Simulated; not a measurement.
A plane-wave DFT run (scalar-relativistic PAW potentials unless the input names others): input and command.

```yaml
crystal:
  lattice:
    - [-1.578279175, 1.578279175, 1.58422]
    - [1.578279175, -1.578279175, 1.58422]
    - [1.590160825, 1.590160825, -1.58422]
  atoms:
    - { symbol: Pt, position: [0.0, 0.0, 0.0] }
basis:
  ecutwfc: 420
kpoints:
  mp_grid: { grid: [22, 22, 22] }
hamiltonian:
  xc: pbe
scf:
  occupations: { method: methfessel_paxton, width: 2.0 }
  max_iter: 80
output:
  forces: true
  eigenvalues: true
  stress: true
```

```bash
dft run input.yaml --threads 1 --pin off --max-ram 2560MiB --backend cpu --events-out ev --progress --plain --runs-dir out
```

Abridged log:
```
Basis set: ecut = 420 eV, 321 PW (Γ), exchange–correlation on 40×40×40 points (8 copies of the dense FFT grid, shifted against one another)
Bands: 15, of which v1, the nominal top of the filled ones, is band 9 counted from 1 (8 counted from 0)
Symmetry: 8 space group operations
k-points: 1530 of 10648
SCF iter   1: F=—  HF=-12522.945785 eV  |F-HF|=—  |Δ(HF+E_count)|=         —  Δρ=1.60e-2  dr2=7.07e-3  ethr=1.77e-3  ⟨swp⟩=4.7  Hψ=108800  notcnv=0
SCF iter   2: F=—  HF=-12522.944628 eV  |F-HF|=—  |Δ(HF+E_count)|=   1.16e-3  S|Δr|=    0.00e0  Δρ=7.46e-3  dr2=1.56e-3  ethr=3.93e-5  ⟨swp⟩=1.0  Hψ=35196  notcnv=0
SCF iter   3: F=—  HF=-12522.944498 eV  |F-HF|=—  |Δ(HF+E_count)|=   1.30e-4  S|Δr|=    0.00e0  Δρ=1.09e-3  dr2=1.87e-4  ethr=8.64e-6  ⟨swp⟩=1.9  Hψ=30095  notcnv=0
SCF iter   4: F=—  HF=-12522.944436 eV  |F-HF|=—  |Δ(HF+E_count)|=   6.13e-5  S|Δr|=    0.00e0  Δρ=1.59e-4  dr2=2.62e-6  ethr=1.04e-6  ⟨swp⟩=2.5  Hψ=31652  notcnv=0
SCF iter   5: F=—  HF=-12522.944435 eV  |F-HF|=—  |Δ(HF+E_count)|=   1.79e-6  S|Δr|=    0.00e0  Δρ=3.56e-5  dr2=1.11e-7  ethr=1.45e-8  ⟨swp⟩=2.1  Hψ=30594  notcnv=0
SCF iter   6: F=-12522.944435 eV  HF=-12522.944435 eV  |F-HF|=4.79e-9  |Δ(HF+E_count)|=   5.80e-8  S|Δr|=    0.00e0  Δρ=6.98e-6  dr2=7.78e-9  ethr=5.56e-10  ⟨swp⟩=5.2  Hψ=75881  notcnv=0
SCF 1 converged in 6 iterations: F = -12522.944435 eV  dr2 = 7.78e-9
SCF converged after 6 iterations
Stability not checked: this state was not tested for a lower state beside it, because cold or Methfessel-Paxton smearing, or corrected tetrahedra, fill the levels in a way that the test cannot read (fill_not_monotonic; see scf.lower_state_search)
Free energy (F): -12522.944435 eV
Harris-Foulkes:  -12522.944435 eV  (|F-HF|=4.79e-9)
Internal energy: -12522.796224 eV  (E = F + TS)
E sigma→0 (E₀):  -12522.907382 eV
Entropy (-TS):   -0.148210 eV (-148.210 meV/atom)
Fermi energy:    21.845762 eV
--- Forces (eV/Å), atoms counted from 1 ---
  atom   1  Pt     0.00000000     0.00000000     0.00000000
--- Stress (GPa, compression-positive) ---
        0.568417      -0.988230       0.000000
       -0.988230       0.568417       0.000000
        0.000000       0.000000       0.579374
  P = ⅓ Tr σ = 0.5721 GPa (5.721 kbar)
```

Task: What should be changed?

Result: The fault is a smearing of electronvolts (scf.occupations: {"method": "gaussian", "width": 0.15} → {"method": "methfessel_paxton", "width": 2.0}, the first being the value of the sound run). Setting it back cures it. The run converged all the same, with an energy at zero smearing 8.09 meV/atom above the reference's, pressure 0.57 GPa, largest force 0.000 eV/Å, no gap on the mesh, so convergence alone doesn't show that an input is right. A reference run from the same start on usual settings converged with pressure -1.01 GPa, largest force 0.000 eV/Å, no gap on the mesh.

Time: 18 s on 1 thread of Arm Neoverse V1 (shared host), peak memory 0.58 GiB.